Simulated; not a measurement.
CaOsO3: which magnetic state is lowest?

All numbers below come from DFT PBE, scalar-relativistic, plane waves, PAW.

```cif
data_structure
_symmetry_space_group_name_H-M 'P 1'
_symmetry_Int_Tables_number 1
_cell_length_a 3.9522
_cell_length_b 3.9522
_cell_length_c 3.9522
_cell_angle_alpha 90.000
_cell_angle_beta 90.000
_cell_angle_gamma 90.000
_cell_volume 61.73
loop_
_atom_site_label
_atom_site_type_symbol
_atom_site_fract_x
_atom_site_fract_y
_atom_site_fract_z
_atom_site_occupancy
Ca1 Ca 0.00000 0.00000 0.00000 1
Os1 Os 0.50000 0.50000 0.50000 1
O1 O 0.50000 0.50000 0.00000 1
O2 O 0.50000 0.00000 0.50000 1
O3 O 0.00000 0.50000 0.50000 1
```

```
plane-wave cutoff                               : 420 eV
Γ-centred k-mesh                                : 10×10×10
occupation rule                                 : Gaussian smearing, 0.1 eV
list of starting moments (μB, in atom order)    : 0 1 0 0 0
check for lower electronic states after the SCF : off
```

Each order was relaxed in cell and atoms. Spin–orbit coupling is left out, which for heavy magnetic ions can matter as much as these differences. Site moments are spin moments in atom-centred spheres that scale with the neighbour distance. The states are those that the runs reached from these starts; a lower one can exist. No antiferromagnetic start is among these.

Task: Order the starts by the energy of the state that they reach, lowest first.
A. no spin
B. ferromagnetic

Result: B (0.00 meV/atom), A (3.50 meV/atom).

```tsv
start	ends	energy above lowest (meV/atom)	site moments (μB)	gap on mesh (eV)	volume (Å³/atom)
no spin	non-magnetic	3.50	none over 0.05	metal	12.18
ferromagnetic	ferromagnetic	0.00	Os +0.54, O +0.10 (×3)	metal	12.21
```

Symmetry holds off the tilts and polar distortions that many cubic perovskites undergo.

Cost: 2 runs of about 2 core-minutes in all, on Arm Neoverse V1 (shared hosts).